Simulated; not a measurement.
# SrCo2As2 (I4/mmm): a series of runs

The runs below take SrCo2As2 through single point, with PBEsol.

Program: an electronic-structure code. These are calculated values, not measurements. Logs are shortened: lines on timing, memory, paths and dates and some standing lists are left out, and cuts for length are marked.

**1. The structure**

Symmetry: I4/mmm, No. 139, tetragonal system. Conventional cell: a = 3.982 Å, b = 3.982 Å, c = 11.449 Å, α = 90.00°, β = 90.00°, γ = 90.00°. Sr (site symmetry 4/mmm) has 8 As at 3.29 Å and 8 Co at 3.49 Å as nearest neighbours. As (site symmetry 4mm) is surrounded by 4 Co at 2.30 Å. Co (site symmetry -4m2) has 4 As at 2.30 Å as nearest neighbours.

The cell is a database's computed one.

**2. Single point, PBEsol, collinear spin, ferromagnetic start**

input.yaml

```yaml
crystal:
  lattice:
    - [-1.9907572976, 1.9907572976, 5.7243631815]
    - [1.9907572976, -1.9907572976, 5.7243631815]
    - [1.9907572976, 1.9907572976, -5.7243631815]
  atoms:
    - { symbol: Sr, position: [0.0, 0.0, 0.0] }
    - { symbol: As, position: [0.64864529, 0.64864529, 0.0] }
    - { symbol: As, position: [0.35135471, 0.35135471, 0.0] }
    - { symbol: Co, position: [0.25, 0.75, 0.5], spin: 3.5 }
    - { symbol: Co, position: [0.75, 0.25, 0.5], spin: 3.5 }
hamiltonian:
  xc: pbesol
  pseudopotentials: { kind: paw }
magnetization:
  spin_polarized: true
kpoints:
  mp_grid: { grid: [9, 9, 9] }
scf:
  occupations: { method: fermi_dirac, width: 0.05 }
output:
  forces: true
  stress: true
  eigenvalues: true
  write_density: true
  write_potential: true
  elf: true
  volumetric_format: npy
```

Potentials or basis: built-in PAW.

The run is started by

```bash
dft run input.yaml --threads 2 --pin off --max-ram 5632MiB --backend cpu --events-out ev --progress --plain --runs-dir out
```

What it wrote:

```text
Warning: where an SCF of this run starts from atoms to list the orders of its open shells, Co (sites 3, 4, from 0) starts with 3.00 μB on its 3d shell, in the place of the 3.50 μB that the deck gives it: its open shells can hold no more by Hund's first rule. To start from spheres of the given moment, type scf.initial_density.shell_occupations: []
Warning: RAYON_NUM_THREADS=2 ignored (pool sized by the plan → 2); use --threads N
Engine: dft, x86_64-unknown-linux-gnu
Pseudopotentials: kind: paw
Pseudopotential: Sr, paw, valence charge 10, recommended cutoff 420 eV (normal), Sr.paw
Pseudopotential: As, paw, valence charge 15, recommended cutoff 420 eV (normal), As.paw
Pseudopotential: Co, paw, valence charge 17, recommended cutoff 420 eV (normal), Co.paw
Functional definition: PBEsol
  exchange = pbesol_x
  correlation = pbesol_c
Crystal: 5 atoms, lattice volume = 90.745 Å³
Basis set: ecut = 420 eV, 1807 PW (Γ), exchange–correlation on 90×90×90 points (8 copies of the dense FFT grid, shifted against one another)
Bands: 49, of which v1, the nominal top of the filled ones, is band 37 counted from 1 (36 counted from 0)
Symmetry: 16 space group operations
Space group: I4/mmm (ITA 139), of the structure as read, at distance tolerance 4.5e-5 Å
Magnetic group: BNS 139.531 (UNI 1191), of the structure as read, at distance tolerance 4.5e-5 Å
k-points: 75 of 729
Non-local potential: Sr, projectors of the file, l = 0: 3, l = 1: 2, l = 2: 2
Non-local potential: As, projectors of the file, l = 0: 2, l = 1: 2, l = 2: 3, l = 3: 1
Non-local potential: Co, projectors of the file, l = 0: 3, l = 1: 2, l = 2: 3, l = 3: 1
PAW form: soft (Blöchl's): semilocal exchange-correlation on the pseudo side does not see the compensation charge
PAW frozen core: Sr, regenerated for the run's functional, and the local potential with it (the file was generated under x = pbe(κ = 0.804, μ = 0.2195149727645171), c = pbe(β = 0.06672455060314922))
PAW frozen core: As, regenerated for the run's functional, and the local potential with it (the file was generated under x = pbe(κ = 0.804, μ = 0.2195149727645171), c = pbe(β = 0.06672455060314922))
PAW frozen core: Co, regenerated for the run's functional, and the local potential with it (the file was generated under x = pbe(κ = 0.804, μ = 0.2195149727645171), c = pbe(β = 0.06672455060314922))
PAW one-centre angular grid: Sr, 110 points (default); XC on 64 Gauss nodes
PAW one-centre angular grid: As, 590 points (default); XC on 64 Gauss nodes
PAW one-centre angular grid: Co, 590 points (default); XC on 64 Gauss nodes
Initial density: superposition of atomic densities (chi_scale 0.1, normalization cell, long waves kept (reshape's long-wave potential 0.01 eV rms))
Starting moments: Σ|m| = 7 μB on 2 of 5 sites
Initial wavefunctions: pseudopotential atomic-orbital guess
Functional: x = pbesol(κ = 0.804, μ = 0.12345679012345678), c = pbesol(β = 0.046)
SCF iter   1: F=—  HF=-23308.841315 eV  |F-HF|=—  |Δ(HF+E_count)|=         —  Δρ=1.57e-1 (↑1.57e-1 ↓3.45e-2)  dr2=1.36e1  dr2_m=6.92e0  M=2.924 μB ∫|m|=3.286 μB  β_m=0.30  ethr=3.10e-3  ⟨swp⟩=7.9  Hψ=32332  notcnv=0  defer=7
Mixer restart at iter 1: flushing history
preconditioner: auto → Kerker (q_TF=auto, 2.637 Å⁻¹)  [metal: Δε(μ)=0.004 eV  Ē_g=10.145 eV  σ=0.050 eV  W_gap=0.02  n_scr=32 (ndim 8)  ℏωp=23.4 eV  f_vac=0.000  D(μ)=5.96/eV (n_scr^D=62)]
spin=Collinear: Kerker preconditioning applied to the charge; magnetization (m = ρ↑ − ρ↓) channel mixes plain (no charge-response kernel on spin).
SCF iter   2: F=—  HF=-23304.994476 eV  |F-HF|=—  |Δ(HF+E_count)|=    3.85e0  Δρ=8.93e-2 (↑8.82e-2 ↓8.93e-2)  dr2=8.57e-1  dr2_m=6.42e0  M=2.225 μB ∫|m|=2.542 μB  β_m=0.50  ethr=3.10e-3  ⟨swp⟩=2.8  Hψ=16226  notcnv=0  defer=381
SCF iter   3: F=—  HF=-23306.172211 eV  |F-HF|=—  |Δ(HF+E_count)|=    1.18e0  Δρ=7.32e-2 (↑5.72e-2 ↓7.32e-2)  dr2=4.50e-1  dr2_m=3.49e0  M=1.639 μB ∫|m|=1.896 μB  β_m=0.75  ethr=1.16e-3  ⟨swp⟩=2.7  Hψ=11909  notcnv=0  defer=420
SCF iter   4: F=—  HF=-23307.772502 eV  |F-HF|=—  |Δ(HF+E_count)|=    1.60e0  Δρ=5.07e-2 (↑1.82e-2 ↓5.07e-2)  dr2=2.84e0  dr2_m=2.45e-1  M=1.266 μB ∫|m|=1.375 μB  β_m=0.65  ethr=6.09e-4  ⟨swp⟩=2.9  Hψ=14783  notcnv=0  defer=420
SCF iter   5: F=—  HF=-23307.452399 eV  |F-HF|=—  |Δ(HF+E_count)|=   3.20e-1  Δρ=7.41e-3 (↑4.65e-3 ↓7.41e-3)  dr2=4.29e-2  dr2_m=2.79e-2  M=1.154 μB ∫|m|=1.255 μB  β_m=0.79  ethr=6.09e-4  ⟨swp⟩=3.0  Hψ=16603  notcnv=0  defer=458
SCF iter   6: F=—  HF=-23307.437935 eV  |F-HF|=—  |Δ(HF+E_count)|=   1.45e-2  Δρ=3.56e-3 (↑3.25e-3 ↓3.56e-3)  dr2=2.42e-2  dr2_m=1.17e-4  M=1.106 μB ∫|m|=1.199 μB  β_m=0.90  ethr=5.80e-5  ⟨swp⟩=2.0  Hψ=14283  notcnv=0  defer=454
SCF iter   7: F=—  HF=-23307.438850 eV  |F-HF|=—  |Δ(HF+E_count)|=   9.14e-4  Δρ=1.79e-3 (↑1.62e-3 ↓1.79e-3)  dr2=7.72e-4  dr2_m=2.30e-3  M=1.101 μB ∫|m|=1.192 μB  β_m=0.79  ethr=3.27e-5  ⟨swp⟩=2.0  Hψ=13034  notcnv=0  defer=454
SCF iter   8: F=—  HF=-23307.438838 eV  |F-HF|=—  |Δ(HF+E_count)|=   1.16e-5  Δρ=8.00e-4 (↑8.00e-4 ↓1.84e-4)  dr2=7.38e-4  dr2_m=1.24e-4  M=1.110 μB ∫|m|=1.203 μB  β_m=0.90  ethr=1.04e-6  ⟨swp⟩=2.0  Hψ=12901  notcnv=0  defer=454
SCF iter   9: F=—  HF=-23307.438741 eV  |F-HF|=—  |Δ(HF+E_count)|=   9.68e-5  Δρ=4.51e-4 (↑8.64e-5 ↓4.51e-4)  dr2=2.02e-4  dr2_m=5.42e-5  M=1.113 μB ∫|m|=1.209 μB  β_m=0.91  ethr=9.97e-7  ⟨swp⟩=1.0  Hψ=7351  notcnv=0  defer=454
SCF iter  10: F=—  HF=-23307.438729 eV  |F-HF|=—  |Δ(HF+E_count)|=   1.25e-5  Δρ=9.10e-5 (↑9.10e-5 ↓7.32e-5)  dr2=3.32e-6  dr2_m=5.24e-6  M=1.111 μB ∫|m|=1.207 μB  β_m=0.95  ethr=2.73e-7  ⟨swp⟩=2.0  Hψ=8269  notcnv=0  defer=454
SCF iter  11: F=—  HF=-23307.438728 eV  |F-HF|=—  |Δ(HF+E_count)|=   7.29e-7  Δρ=1.24e-5 (↑1.05e-5 ↓1.24e-5)  dr2=2.28e-7  dr2_m=7.80e-8  M=1.111 μB ∫|m|=1.206 μB  β_m=0.98  ethr=4.49e-9  ⟨swp⟩=2.0  Hψ=9266  notcnv=0  defer=449
SCF iter  12: F=—  HF=-23307.438728 eV  |F-HF|=—  |Δ(HF+E_count)|=   3.48e-9  Δρ=4.79e-6 (↑4.79e-6 ↓3.81e-6)  dr2=9.24e-8  dr2_m=3.38e-10  M=1.111 μB ∫|m|=1.206 μB  β_m=0.99  ethr=3.09e-10  ⟨swp⟩=2.0  Hψ=9069  notcnv=0  defer=449
SCF iter  13: F=-23307.438728 eV  HF=-23307.438728 eV  |F-HF|=1.10e-8  |Δ(HF+E_count)|=   1.70e-9  Δρ=2.31e-6 (↑2.31e-6 ↓1.98e-6)  dr2=1.62e-8  dr2_m=2.71e-11  M=1.111 μB ∫|m|=1.206 μB  ethr=1.25e-10  ⟨swp⟩=13.9  Hψ=50179  notcnv=0
SCF 1 converged in 13 iterations: F = -23307.438728 eV  dr2 = 1.62e-8
SCF converged after 13 iterations
Magnetization: 1.1110 μB (37.5555 up, 36.4445 down)
Absolute magnetization: 1.2071 μB (∫|ρ↑−ρ↓|, with the PAW one-centre terms)
Spin contamination: 0.0284 ħ² per cell (⟨S²⟩ above its minimum at these occupations)
Per-site moments (μB) at R_I (Å): [(0.01159451587139881, 1.3570152833798828), (0.00012123983774632943, 0.9505061442373718), (0.0001212398377462629, 0.9505061442373719), (0.5395986666735788, 0.9505061442373718), (0.5395986666735789, 0.9505061442373718)]
Free energy (F): -23307.438728 eV
Harris-Foulkes:  -23307.438728 eV  (|F-HF|=1.10e-8)
Internal energy: -23307.411346 eV  (E = F + TS)
E sigma→0 (E₀):  -23307.425037 eV
Entropy (-TS):   -0.027381 eV (-5.476 meV/atom)
Fermi energy:    12.863637 eV
--- Per-component energies (eV) ---
  E_band       = -1124.065194
  E_kinetic    = 1366.186485
  E_local      = -13066.278543  (includes V_loc(G=0)·N_el)
  E_nonlocal   = -210.036328
  E_hartree    = 6043.635528
  E_xc         = -646.042404
  E_vxc        = -731.211705  (∫ρ·V_xc dr)
  E_paw        = -9204.916428  (= ΣΔE_a)
  E_vpaw       = -570.011885  (= ΣTr[D̂ρ^β])
  E_aug_tail   = 0.000185  (compensation charges beyond the density's cutoff)
  E_ewald      = -7592.403884
  E_core_change = 2.444043  (= ΣΔE_core)
  E_smearing   = -0.027381  (= −TS)
  E_closure    = -0.000000  (closes the sum)
  Σ components = -23307.438728   (vs F -23307.438728, Δ=0.00e0)
--- Forces (eV/Å), atoms counted from 1 ---
  atom   1  Sr    -0.00000000     0.00000000    -0.00000000
  atom   2  As    -0.00000000    -0.00000000    -0.26440487
  atom   3  As    -0.00000000    -0.00000000     0.26440487
  atom   4  Co     0.00000000     0.00000000     0.00000000
  atom   5  Co    -0.00000000    -0.00000000     0.00000000
  max |Σ_I F_I| component: 3.69e-18 eV/Å
--- Stress (GPa, compression-positive) ---
       -2.973163       0.000000       0.000000
        0.000000      -2.973163       0.000000
        0.000000       0.000000      -1.829161
  P = ⅓ Tr σ = -2.5918 GPa (-25.918 kbar)
--- Band table (eV; the first three rows and the last of 150) ---
  k-point 0 ↑: bands = ["-81.9646", "-81.9570", "-45.5480", "-45.5480", "-45.5036", "-45.5036", "-45.1994", "-45.1900", "-22.8139", "-22.8139", "-22.8131", "-22.8131", "-22.8084", "-22.8049", "-22.7978", "-22.7955", "-22.7816", "-22.7789", "-22.5043", "-4.5880", "-4.5200", "-4.5200", "-0.0987", "2.0188", "7.1943", "8.9628", "9.1092", "9.1092", "9.6170", "9.6170", "9.6570", "11.3476", "11.5471", "11.7072", "11.9618", "11.9618", "12.0402", "13.5787", "14.8279", "14.8279", "15.3991", "16.1922", "16.7256", "17.1862", "17.8011", "17.8399", "18.4796", "18.4796", "21.5035"]
  k-point 1 ↑: bands = ["-81.9641", "-81.9574", "-45.5486", "-45.5423", "-45.5094", "-45.5031", "-45.1988", "-45.1905", "-22.8143", "-22.8142", "-22.8138", "-22.8133", "-22.8083", "-22.8048", "-22.7974", "-22.7954", "-22.7816", "-22.7791", "-22.5004", "-4.5746", "-4.5622", "-4.5460", "0.0911", "1.9892", "7.3887", "8.7686", "9.0549", "9.1437", "9.1471", "9.6618", "9.7849", "11.3098", "11.5596", "11.5958", "11.6371", "11.8078", "12.3139", "13.2538", "13.9001", "15.4644", "15.8369", "16.2406", "17.2847", "17.5649", "17.8447", "18.1945", "18.3751", "18.9731", "20.3152"]
  k-point 2 ↑: bands = ["-81.9629", "-81.9585", "-45.5502", "-45.5279", "-45.5242", "-45.5019", "-45.1973", "-45.1918", "-22.8163", "-22.8151", "-22.8136", "-22.8135", "-22.8083", "-22.8045", "-22.7963", "-22.7951", "-22.7818", "-22.7796", "-22.4909", "-4.6478", "-4.6114", "-4.5432", "0.5721", "1.9387", "7.5315", "8.2076", "8.4845", "9.2350", "9.3130", "9.7005", "9.9930", "11.1104", "11.3812", "11.4485", "11.4805", "11.5017", "12.4224", "12.8072", "13.2378", "15.1735", "16.4792", "16.6124", "16.8466", "17.1477", "18.1157", "18.2491", "19.6300", "19.7602", "20.6909"]
  k-point 74 ↓: bands = ["-81.3279", "-81.3207", "-44.8637", "-44.8636", "-44.8209", "-44.8208", "-44.7038", "-44.6947", "-22.8158", "-22.8152", "-22.8124", "-22.8122", "-22.8104", "-22.8052", "-22.7959", "-22.7936", "-22.7807", "-22.7784", "-22.4962", "-4.6164", "-4.5467", "-4.5059", "0.4644", "1.4176", "7.8245", "8.9254", "9.2806", "9.4649", "9.4881", "9.6740", "10.4633", "11.5288", "12.0145", "12.1259", "12.3418", "12.9806", "13.0856", "13.1377", "14.4930", "14.9687", "15.2876", "15.9386", "17.1609", "17.3678", "17.4006", "18.0560", "18.7013", "19.0887", "19.4264"]
```

Wall time 12 s (2 threads of AMD EPYC 9R45 (Zen 5), shared host); peak memory 0.85 GiB.

What came out:

```yaml
Free_energy: -23307.4387 eV
Pressure: -2.6 GPa
Largest_force: 0.264 eV/Å
Band_gap_on_the_k_mesh: none (metal or under the smearing width)
Net_moment: 1.11 μB per cell
Absolute_moment: 1.21 μB per cell
Site_moments: Sr +0.01; As +0.00; Co +0.54 μB
```

Forces on the atoms (eV/Å):
```
Sr   0.000  0.000  0.000
As   0.000  0.000 -0.264
As   0.000  0.000  0.264
Co   0.000  0.000  0.000
Co   0.000  0.000  0.000
```

Levels at points of the mesh, in eV from the Fermi level:
Spin up:
```
           k point  band 33  band 34  band 35  band 36  band 37  band 38  band 39  band 40  band 41  band 42
(0.00, 0.00, 0.00)    -1.32    -1.16    -0.90    -0.90    -0.82     0.72     1.96     1.96     2.54     3.33
```
Spin down:
```csv
k point,band 34,band 35,band 36,band 37,band 38,band 39
"(0.00, 0.00, 0.00)",-0.79,-0.56,-0.56,0.16,0.77,2.19
```

Caveat: the PAW data sets come from PBE, with cores solved anew for the run's functional, which leaves a small shift of forces and pressure.

**3. Single point, PBEsol, non-collinear spin, random start**

input.yaml

```yaml
crystal:
  lattice:
    - [-1.9907572976, 1.9907572976, 5.7243631815]
    - [1.9907572976, -1.9907572976, 5.7243631815]
    - [1.9907572976, 1.9907572976, -5.7243631815]
  atoms:
    - { symbol: Sr, position: [0.0, 0.0, 0.0] }
    - { symbol: As, position: [0.64864529, 0.64864529, 0.0] }
    - { symbol: As, position: [0.35135471, 0.35135471, 0.0] }
    - { symbol: Co, position: [0.25, 0.75, 0.5], spin: 1.24, spin_axis: [0.36, -1.091, -0.467] }
    - { symbol: Co, position: [0.75, 0.25, 0.5], spin: 0.55, spin_axis: [-0.136, -0.087, 0.526] }
hamiltonian:
  xc: pbesol
  pseudopotentials: { kind: paw }
magnetization:
  noncollinear: true
  spin_orbit: false
kpoints:
  mp_grid: { grid: [7, 7, 7] }
scf:
  occupations: { method: fermi_dirac, width: 0.05 }
output:
  forces: true
  stress: true
  eigenvalues: true
```

Potentials or basis: built-in PAW.

The run is started by

```bash
dft run input.yaml --threads 2 --pin off --max-ram 5632MiB --backend cpu --events-out ev --progress --plain --runs-dir out
```

What it wrote:

```text
Warning: RAYON_NUM_THREADS=2 ignored (pool sized by the plan → 2); use --threads N
[... 107 lines left out ...]
  k-point 39: bands = ["-81.9885", "-81.9817", "-81.3059", "-81.2990", "-45.5701", "-45.5700", "-45.5302", "-45.5301", "-45.2219", "-45.2135", "-44.8431", "-44.8430", "-44.8021", "-44.8019", "-44.6794", "-44.6706", "-22.8122", "-22.8116", "-22.8114", "-22.8108", "-22.8087", "-22.8084", "-22.8082", "-22.8078", "-22.8057", "-22.8053", "-22.8005", "-22.8001", "-22.7945", "-22.7923", "-22.7922", "-22.7899", "-22.7783", "-22.7772", "-22.7760", "-22.7749", "-22.5026", "-22.4943", "-4.6144", "-4.6097", "-4.5828", "-4.5674", "-4.5169", "-4.5021", "0.4935", "0.5082", "1.4224", "1.4455", "7.7259", "7.8261", "8.6644", "8.8451", "9.0452", "9.2474", "9.3034", "9.3144", "9.3503", "9.5243", "9.5695", "9.6548", "9.7567", "10.5074", "11.1163", "11.5605", "11.5882", "11.6722", "11.6926", "11.9918", "12.0418", "12.3029", "12.4668", "12.7046", "12.9215", "13.0668", "13.0955", "13.2128", "14.3874", "14.6020", "14.6072", "14.8539", "15.0481", "15.3083", "15.9649", "16.1199", "16.7201", "16.8066", "17.1005", "17.1548", "17.1703", "17.2075"]
```

Wall time 26 s (2 threads of AMD EPYC 9R45 (Zen 5), shared host); peak memory 0.95 GiB.

Results:

| Property | Result |
| --- | --- |
| Free energy | -23307.4474 eV |
| Pressure | -2.5 GPa |
| Largest force | 0.254 eV/Å |
| Band gap on the k mesh | none (metal or under the smearing width) |
| Net moment | 1.22 μB per cell |
| Absolute moment | 1.32 μB per cell |

Forces in eV/Å, atoms in the order of the input:
```
Sr   0.000  0.000  0.000
As   0.000  0.000 -0.254
As   0.000  0.000  0.254
Co   0.000  0.000  0.000
Co   0.000  0.000  0.000
```

Levels at points of the mesh, in eV from the Fermi level:
```csv
k point,band 71,band 72,band 73,band 74,band 75,band 76
"(0.00, 0.00, 0.00)",-0.77,-0.54,-0.54,0.18,0.71,0.78
```

Moments on the atoms (μB; x, y, z):
```
Sr   0.00 -0.01  0.00
As   0.00 -0.02  0.00
As   0.00 -0.02  0.00
Co   0.09 -0.55  0.06
Co   0.09 -0.55  0.06
```

Caveat: the PAW data sets come from PBE, with cores solved anew for the run's functional, which leaves a small shift of forces and pressure; the starting moments weren't kept.
